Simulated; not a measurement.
Single points with r2SCAN, PAW, spin-restricted, at the geometries given.

Problem. Rank them by band gap on the k mesh, smallest first (a metal counts as zero).
A.
LuAs (500 eV, 10×10×10 mesh on the cell that ran, as a rule the primitive one, fermi-dirac 0.1 eV)
Space group Fm-3m (No. 225). a = 5.657 Å, b = 5.657 Å, c = 5.657 Å, α = 90.00°, β = 90.00°, γ = 90.00°
```
atom  site  symmetry       x       y       z
  Lu    4a      m-3m  0.0000  0.0000  0.0000
  As    4b      m-3m  0.5000  0.0000  0.0000
```
B.
Cs2InAgBr6 (500 eV, 4×4×4 mesh on the cell that ran, as a rule the primitive one, fermi-dirac 0.1 eV)
```cif
data_structure
_symmetry_space_group_name_H-M 'Fm-3m'
_symmetry_Int_Tables_number 225
_cell_length_a 10.7212
_cell_length_b 10.7212
_cell_length_c 10.7212
_cell_angle_alpha 90.000
_cell_angle_beta 90.000
_cell_angle_gamma 90.000
_cell_volume 1232.35
loop_
_atom_site_label
_atom_site_type_symbol
_atom_site_symmetry_multiplicity
_atom_site_Wyckoff_symbol
_atom_site_fract_x
_atom_site_fract_y
_atom_site_fract_z
_atom_site_occupancy
Cs1 Cs 8 c 0.25000 0.75000 0.75000 1
In1 In 4 a 0.00000 0.00000 0.00000 1
Ag1 Ag 4 b 0.50000 0.00000 0.00000 1
Br1 Br 24 e 0.23979 0.00000 0.00000 1
```
C.
PaBr3O (500 eV, 7×7×3 mesh on the cell that ran, as a rule the primitive one, fermi-dirac 0.1 eV)
```
O Pa Br
1.0
     0.00000    3.87908    0.00000
     8.47315   -1.93954    0.00000
     3.75512    0.00000   -8.56660
O Pa Br
2 2 6
Cartesian
  6.0888 1.9395 -4.9601
  6.1395 0.0000 -3.6065
  5.8934 0.0000 -5.8673
  6.3349 1.9395 -2.6993
  8.4105 0.0000 -6.4292
  3.8178 1.9395 -2.1374
  5.4887 1.9395 -8.0021
  6.7396 0.0000 -0.5645
  3.2514 0.0000 -5.5657
  8.9768 1.9395 -3.0009
```

Solution. A (metal), B (1.09 eV), C (2.09 eV).

Origins: LuAs, a known structure type with other elements, at an estimated volume; Cs2InAgBr6, a known structure type with other elements, at an estimated volume; PaBr3O, a database entry at a rescaled volume.

Timing: 3 timed runs behind this (inputs of 2 to 10 atoms) needed 21 s to 3 min of wall time each, on one thread (processor not recorded). The program was a development build.
